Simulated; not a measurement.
Geometry optimisation: input, command and trajectory.

```yaml
crystal:
  lattice:
    - [1.8504126665, 1.0683362511, 4.9048071481]
    - [-1.8504126665, 1.0683362511, 4.9048071481]
    - [0.0, -2.1366725022, 4.9048071481]
  atoms:
    - { symbol: Ca, position: [0.0, 0.0, 0.0] }
    - { symbol: C, position: [0.5, 0.5, 0.5] }
    - { symbol: "N", position: [0.415, 0.415, 0.415] }
    - { symbol: "N", position: [0.585, 0.585, 0.585] }
basis:
  ecutwfc: 420
kpoints:
  mp_grid: { grid: [9, 9, 9] }
hamiltonian:
  xc: pbe
scf:
  occupations: { method: gaussian, width: 0.02 }
output:
  forces: true
  stress: true
  eigenvalues: true
relax:
  adjacent_minimum: "off"
  f_tol: 0.01
  max_steps: 40
```

```bash
dft run input.yaml --threads 1 --pin off --max-ram 2560MiB --backend cpu --events-out ev --progress --plain --runs-dir out
```

Level of theory: DFT PBE, scalar-relativistic, plane waves, PAW.

Of 4 frames 3 are shown, positions in Å and forces in eV/Å; the SCF threshold varies from step to step.

```xyz
4
Lattice="1.8504 1.0683 4.9048 -1.8504 1.0683 4.9048 0.0000 -2.1367 4.9048" Properties=species:S:1:pos:R:3:forces:R:3 pbc="T T T" step=1 free_energy_over_end_meV_per_atom=5.92
Ca    0.0000    0.0000    0.0000    0.0000    0.0000    0.0000
C     0.0000    0.0000    7.3572    0.0000    0.0000    0.0000
N     0.0000    0.0000    6.1065    0.0000    0.0000    1.3848
N     0.0000    0.0000    8.6079    0.0000    0.0000   -1.3848
4
Lattice="1.8504 1.0683 4.9048 -1.8504 1.0683 4.9048 0.0000 -2.1367 4.9048" Properties=species:S:1:pos:R:3:forces:R:3 pbc="T T T" step=2 free_energy_over_end_meV_per_atom=0.13
Ca    0.0000    0.0000    0.0000    0.0000    0.0000    0.0000
C     0.0000    0.0000    7.3572    0.0000    0.0000    0.0000
N     0.0000    0.0000    6.1208    0.0000    0.0000    0.2089
N     0.0000    0.0000    8.5936    0.0000    0.0000   -0.2089
4
Lattice="1.8504 1.0683 4.9048 -1.8504 1.0683 4.9048 0.0000 -2.1367 4.9048" Properties=species:S:1:pos:R:3:forces:R:3 pbc="T T T" step=4 free_energy_over_end_meV_per_atom=0.00
Ca    0.0000    0.0000    0.0000    0.0000    0.0000    0.0000
C     0.0000    0.0000    7.3572    0.0000    0.0000    0.0000
N     0.0000    0.0000    6.1234    0.0000    0.0000   -0.0045
N     0.0000    0.0000    8.5911    0.0000    0.0000    0.0045
```

Time: 27 s on 1 thread of Arm Neoverse N1 (shared host), peak memory 0.36 GiB.